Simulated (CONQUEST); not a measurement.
**WO3 under changes of volume**

One of the cells (13.785 Å³/atom); the others are scaled copies at fixed shape and fractional positions:

```
W O
1.0
     3.80620    0.00000    0.00000
     0.00000    3.80620    0.00000
     0.00000    0.00000    3.80620
W O
1 3
Direct
  0.00000 0.00000 0.00000
  0.00000 0.00000 0.50000
  0.00000 0.50000 0.00000
  0.50000 0.00000 0.00000
```

The cell comes from a database or a generator and needn't be the stable form of this composition.

| Property | Result |
| --- | --- |
| Program | CONQUEST 1.3 |
| Functional | PBEsol |
| Potentials or basis | PseudoDojo NC PBEsol, DZP, grid of 40 × 40 × 40 points |
| k mesh | 7 × 7 × 7 |
| Occupations | fermi-dirac, width 0.05 eV |
| Spin | no spin polarisation |

| volume (Å³/atom) | energy over the lowest point (meV/atom) | pressure (GPa) | gap on the mesh (eV) |
| --- | --- | --- | --- |
| 12.958 | 80.48 | 23.8 | 0.43 |
| 13.234 | 45.02 | 17.6 | 0.41 |
| 13.510 | ? | ? | ? |
| 13.785 | 5.24 | 6.1 | 0.37 |
| 14.061 | 0.00 | 0.3 | 0.35 |
| 14.337 | 3.03 | -3.6 | 0.33 |
| 14.612 | 13.37 | -8.1 | 0.31 |

Task: What does the run at 13.510 Å³/atom give?

Result: Energy over the lowest point 19.95 meV/atom; pressure 11.2 GPa; gap on the mesh 0.39 eV.

Worked out: A Birch-Murnaghan fit of order 3 (a polynomial in V^(-2/3)) to the other rows has its minimum at 14.10 Å³/atom with B0 = V·E''(V) = 247 GPa and B' = 3.5. It gives 20.12 meV/atom at 13.510 Å³/atom, against the run's 19.95, and -dE/dV = 11.4 GPa, against 11.2. A straight line through the other rows of the gap, of slope -0.997 eV per unit of ln V, gives 0.39 eV, against the run's 0.39.

Energies are extrapolated to zero smearing.

Caveats: spin-orbit coupling is left out, which moves the levels of the heavy elements; an odd mesh through Γ misses points on the zone boundary, where band edges often lie; the basis of atomic orbitals isn't converged, which shifts pressures, moduli and gaps.

Time and hardware: 7 timed runs behind this (PBEsol equation of state) took 1.9 to 3 min of wall time each (median 2.7 min), on one thread of Intel Xeon Platinum 8259CL (Skylake/Cascade Lake). Launch command: `OMP_NUM_THREADS=1 Conquest`. The hosts were shared with other jobs.
